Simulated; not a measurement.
Space group Pm-3m (No. 221). a = 3.666 Å, b = 3.666 Å, c = 3.666 Å, α = 90.00°, β = 90.00°, γ = 90.00°
```tsv
atom	site	symmetry	x	y	z
Cu	3c	4/mm.m	0.0000	0.5000	0.5000
Pt	1a	m-3m	0.0000	0.0000	0.0000
```

Equation of state of this Cu₃Pt structure (not necessarily the ground state), with shape and atoms relaxed at each volume where symmetry leaves them free. It has no gap at any of these volumes. Theory: DFT PBEsol, scalar-relativistic, plane waves, PAW.

Plane waves to 420 eV, a k mesh through Γ of 12×12×12 on the computed 4-atom cell and Gaussian smearing (0.10 eV); no spin polarisation.

| V (Å³/atom) | E − E(largest V) (meV/atom) | P (GPa) |
| --- | --- | --- |
| 11.583 | 6.97 | 14.46 |
| 11.953 | -17.03 | 6.59 |
| 12.322 | -24.42 | 0.03 |
| 12.692 | -17.96 | -5.44 |
| 13.062 | 0.00 | -9.98 |

Q: Fit a third-order Birch–Murnaghan equation to E(V).

A: V0 = 12.32 Å³/atom, B0 = 199 GPa, B0' = 5.1.

Spin-orbit coupling is left out, which matters for the bands of heavy elements.

Wall time of the runs with 4 atoms in the input, where recorded: PBEsol single point (4 runs), 9.2 to 10 s each on one thread of Arm Neoverse V2; PBEsol cell relaxation, 60 s on one thread of Arm Neoverse V1. Each time covers all that its run computed. The hosts were shared, so the times are rough. The program was a development build.
